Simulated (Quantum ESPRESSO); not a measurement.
CdO under changes of volume

One of the cells (16.468 Å³/atom); the others are scaled copies at fixed shape and fractional positions:

```
CELL_PARAMETERS angstrom
3.64389 0.00000 0.00000
-1.82195 3.15571 0.00000
0.00000 0.00000 5.72849
ATOMIC_POSITIONS crystal
Cd 0.33333 0.66667 0.99866
Cd 0.66667 0.33333 0.49866
O 0.33333 0.66667 0.38624
O 0.66667 0.33333 0.88624
```

Measurements of this composition are mostly on another form, of space group No. 225.

```yaml
Program: Quantum ESPRESSO 7.5
Functional: PBE
Potentials_or_basis: SSSP 1.3 efficiency PBE
Cutoff: 816 eV
Density_cutoff: 6531 eV
k_mesh: 8 × 8 × 5
Occupations: fermi-dirac, width 0.05 eV
Spin: no spin polarisation
```

```tsv
volume (Å³/atom)	energy over the lowest point (meV/atom)	pressure (GPa)	largest force (eV/Å)
15.480	?	?	?
15.809	27.03	7.7	0.027
16.139	13.37	5.1	0.018
16.468	4.66	2.9	0.009
16.797	0.35	0.9	0.002
17.127	0.00	-1.0	0.006
17.456	3.18	-2.6	0.013
```

Question: What does the run at 15.480 Å³/atom give?

Answer: Energy over the lowest point 46.17 meV/atom; pressure 10.5 GPa; largest force 0.037 eV/Å.

Worked out: A Birch-Murnaghan fit of order 3 (a polynomial in V^(-2/3)) to the other rows has its minimum at 16.99 Å³/atom with B0 = V·E''(V) = 93 GPa and B' = 4.6 at fixed shape and positions, which overstates the stiffness. It gives 46.14 meV/atom at 15.480 Å³/atom, against the run's 46.17, and -dE/dV = 10.7 GPa, against 10.5.

Energies are extrapolated to zero smearing.

Run times: 7 timed runs behind this (PBE single point; inputs of 4 atoms) took 65 to 69 s of wall time each (median 67 s), on one thread of Arm Neoverse V1. Launch command: `OMP_NUM_THREADS=1 pw.x -in pw.in > pw.out`. The hosts were shared, so the times are rough.
